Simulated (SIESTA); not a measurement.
# PtRh: equation of state with LDA

PtRh:

```xyz
2
Lattice="1.3703 0.7911 4.4762 -1.3703 0.7911 4.4762 0.0000 -1.5822 4.4762" Properties=species:S:1:pos:R:3 pbc="T T T"
Pt    0.0000    0.0000    0.0000
Rh    0.0000    0.0000    6.7144
```

The cell comes from a database or a generator and needn't be the stable form of this composition.

```
Program             : SIESTA 5.4.2
Task                : equation of state
Functional          : LDA
Potentials or basis : PseudoDojo 0.4 standard (LDA files)
Basis               : DZP (energy shift 0.003 Ry; two zetas on semicore shells)
Grid cutoff         : 800 Ry
Energy shift        : 0.003 Ry
k mesh              : 11 × 11 × 11
Occupations         : fermi-dirac, width 0.05 eV
Spin                : no spin polarisation
```

| Property | Result |
| --- | --- |
| Equilibrium volume | 14.20 Å³/atom |
| Bulk modulus at fixed shape and positions | 313 GPa |
| Pressure derivative of the bulk modulus | 5.0 (rough: it moves with the points fitted) |

Energy against volume, from the lowest point:
```csv
volume (Å³/atom),energy (meV/atom)
13.684,19.29
13.975,3.28
14.266,0.00
14.557,8.05
14.848,26.28
15.140,53.36
15.431,88.14
```

All runs of the series together: 19 min on 1 thread of Intel(R) Xeon(R) 6975P-C (Granite Rapids), with other jobs on the host.

Caveat: short orbitals over semicore shells can move pressures by several GPa; the cell was scaled at fixed shape and fractional positions, which overstates the stiffness of a crystal with free parameters, most of all of layers and chains; the basis of atomic orbitals isn't converged, which shifts pressures, moduli and gaps. Spin-orbit coupling is left out, which matters for the levels of Pt.
